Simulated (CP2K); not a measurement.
Crystal: Li2S.

```
CELL_PARAMETERS angstrom
4.02273 0.00000 0.00000
2.01137 3.48379 0.00000
2.01137 1.16126 3.28455
ATOMIC_POSITIONS crystal
S 0.00000 0.00000 0.00000
Li 0.75000 0.75000 0.75000
Li 0.25000 0.25000 0.25000
```

| Quantity | Value |
| --- | --- |
| Program | CP2K 2026.2 |
| Task | single point |
| Functional | PBE |
| Potentials or basis | POTENTIAL_UZH S GTH-PBE-q6, Li GTH-PBE-q3; TZVP-MOLOPT-PBE-GTH basis |
| Density cutoff | 6123 eV |
| k mesh | 8 × 8 × 8 |
| Occupations | fermi-dirac, width 0.05 eV |
| Spin | no spin polarisation |

On this cell: pressure 0.6 GPa; largest force zero by symmetry; band gap on the k mesh 3.75 eV, indirect (least direct gap 4.23 eV).

The same run follows on a disturbed copy (atoms moved at random, drawn with an rms of 0.05 Å):

```
S Li
1.0
     4.02273    0.00000    0.00000
     2.01137    3.48379    0.00000
     2.01137    1.16126    3.28455
S Li
1 2
Direct
  0.00031 0.99598 0.01572
  0.73735 0.74867 0.74925
  0.24848 0.25826 0.24479
```

Question: What does the disturbed cell give?

Answer: The energy moves by +5.3 meV/atom; pressure 0.7 GPa; largest force 0.295 eV/Å; band gap on the k mesh 3.67 eV, indirect (least direct gap 4.18 eV).

Forces on the atoms (eV/Å):
```
S   -0.188  0.039 -0.223
Li   0.194  0.031  0.089
Li  -0.006 -0.070  0.134
```

Stress tensor (GPa, compression positive):
```
 0.65 -0.11 -0.16
-0.11  0.81 -0.05
-0.16 -0.05  0.72
```

Caveats: the basis of atomic orbitals isn't converged, which shifts pressures, moduli and gaps.

A k mesh can miss the band edges.

Of two timed runs behind this (PBE single point; inputs of 3 atoms), the shorter needed 30 s of wall time and the longer 46 s, on one thread of Arm Neoverse V1. Launch command: `OMP_NUM_THREADS=1 cp2k.psmp -i li2s_scf.inp -o li2s_scf.out`. The hosts were shared with other jobs, which can slow a run.
